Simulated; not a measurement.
TaCuN2: the effect of functional

The system is TaCuN2.

```
Ta Cu N
1.0
     1.57838    0.91128    5.85116
    -1.57838    0.91128    5.85116
     0.00000   -1.82256    5.85116
Ta Cu N
1 1 2
Cartesian
  0.0000 0.0000 8.7767
  0.0000 0.0000 0.0000
  0.0000 0.0000 15.4646
  0.0000 0.0000 2.0889
```

The cell isn't the ideal one: volume scaled by 1.02.

Alike in all runs:

```yaml
Program: an electronic-structure code
Task: single point
Potentials_or_basis: built-in PAW
k_mesh: 10 × 10 × 10
Occupations: fermi-dirac, width 0.05 eV
Spin: no spin polarisation
```

```tsv
functional	cutoff	gap on the mesh (eV)	pressure (GPa)	largest force (eV/Å)
LDA	420 eV (not typed: the program's choice for these potentials)	0.92	7.4	5.89
PBEsol	420 eV (not typed: the program's choice for these potentials)	0.94	12.4	5.99
r2SCAN	500 eV (not typed: the program's choice for these potentials)	?	?	?
```

Question: What does the run with functional r2SCAN give?

Answer: gap on the mesh 1.33 eV; pressure 15.4 GPa; largest force 6.27 eV/Å.

Caveats: spin-orbit coupling is left out, which moves the levels of the heavy elements; the PAW data sets come from PBE, with cores solved anew for the run's functional, which leaves a small shift of forces and pressure; forces of over 1 eV/Å show positions far from the minimum, so gaps and moduli don't describe the material at rest.

A k mesh can miss the band edges.

Runs at the PBE level aren't shown here.

Wall-clock times with 4 atoms in the input: PBEsol single point, 5.9 s on 2 threads of Arm Neoverse N1; LDA single point, 7.5 s on 2 threads of Arm Neoverse N1; r2SCAN single point, 11 s on 2 threads of Intel Xeon at 2.7 GHz. The times give a sense of scale, and aren't a controlled comparison. The hosts were shared, and the program was a development build.
